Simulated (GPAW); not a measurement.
Cu:

```
Cu
1.0
     0.00000    1.80750    1.80750
     1.80750    0.00000    1.80750
     1.80750    1.80750    0.00000
Cu
1
Direct
  0.00000 0.00000 0.00000
```

```yaml
Program: GPAW 26.7.0
Task: relaxation of cell and atoms
Functional: PBEsol
Potentials_or_basis: PAW data sets generated in the run's folder for this functional
Cutoff: 600 eV
Basis: pw
k_mesh: 13 × 13 × 13
Occupations: fermi-dirac, width 0.05 eV
Spin: no spin polarisation
```

At the start: pressure -4.7 GPa; volume 11.81 Å³/atom.

Problem. Where does the relaxation end?

Solution. Over 3 steps the energy falls by 5.0 meV/atom and the volume is 11.44 Å³/atom (-3.1 %); space group Fm-3m (No. 225, to 0.05 Å).

Step by step:
| step | energy change (eV) | largest force (eV/Å) | pressure (GPa) | volume (Å³) |
| --- | --- | --- | --- | --- |
| 1 | 0.0000 | 0.0000 | -4.74 | 11.81 |
| 2 | -0.0038 | 0.0000 | -2.56 | 11.63 |
| 3 | -0.0050 | 0.0000 | 0.13 | 11.44 |

Final structure:
```
Cu
1.0
     0.00000    1.78833    1.78833
     1.78833    0.00000    1.78833
     1.78833    1.78833    0.00000
Cu
1
Cartesian
  0.0000 0.0000 0.0000
```

Caveat: with this Cu data set, volumes or pressures lay over 1.5 % or 2 GPa off other programs in two to four cells of ten; the real-space grid changes only in steps as the cell moves.

Cost: the PBEsol cell relaxation behind this took 32 s (wall time) on one thread of Arm Neoverse V1. The host was shared, so the time is rough.
